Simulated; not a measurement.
# NaNbN$_{2}$: what symmetry allows forces and stress to be

```
Na Nb N
1.0
     1.60099    0.92433    6.08677
    -1.60099    0.92433    6.08677
     0.00000   -1.84867    6.08677
Na Nb N
1 1 2
Direct
  0.50000 0.50000 0.50000
  0.00000 0.00000 0.00000
  0.72964 0.72964 0.72964
  0.27036 0.27036 0.27036
```

Computed with DFT PBE, scalar-relativistic, plane waves, PAW.

Settings: cutoff 420 eV, Γ-centred mesh 12×12×12 on the computed 4-atom cell, Gaussian smearing of 0.02 eV; no spin polarisation.

This distorted cell has space group R-3m, with 12 operations.

Task: Without a calculation: in which directions can each atom feel a force?

Result: A force must be left unchanged by every operation that keeps its atom in place, so it lies in the space that those operations leave fixed. Atoms that the group maps onto each other feel forces of one size.
| atom | site symmetry | operations at the site | equivalent to atom | allowed force (Cartesian) |
| --- | --- | --- | --- | --- |
| Na1 | -3m | 12 | 1 | none |
| Nb2 | -3m | 12 | 2 | none |
| N3 | 3m | 6 | 3 | along (0.00, 0.00, 1.00) |
| N4 | 3m | 6 | 3 | along (0.00, 0.00, 1.00) |

That leaves 1 independent force component of 12. A relaxation in this cell that keeps the symmetry moves the atoms in these directions alone.

Task: And the stress tensor?

Result: It must be invariant under the point group, which leaves 2 independent components: yz, xz, xy vanish; xx = yy.

Task: Do the computed values obey this?

Result: Yes. Forces (eV/Å):
```
Na1  0.000  0.000  0.000
Nb2  0.000  0.000  0.000
N3   0.000  0.000 -0.968
N4   0.000  0.000  0.968
```

Stress (GPa, compression positive, xx yy zz yz xz xy): -12.31 -12.31 -16.24 0.00 0.00 0.00. The program imposes the same operations on density, forces and stress, so this confirms the analysis and is no independent test of the calculation.

Timing: the PBE single point behind this (4 atoms in its input) needed 8.3 s (wall time) on one thread (processor not recorded). Launch command: `dft run input.yaml --threads 1 --pin off --max-ram 1331MiB --backend cpu --events-out ev --progress --plain --runs-dir out`. The program was a development build.
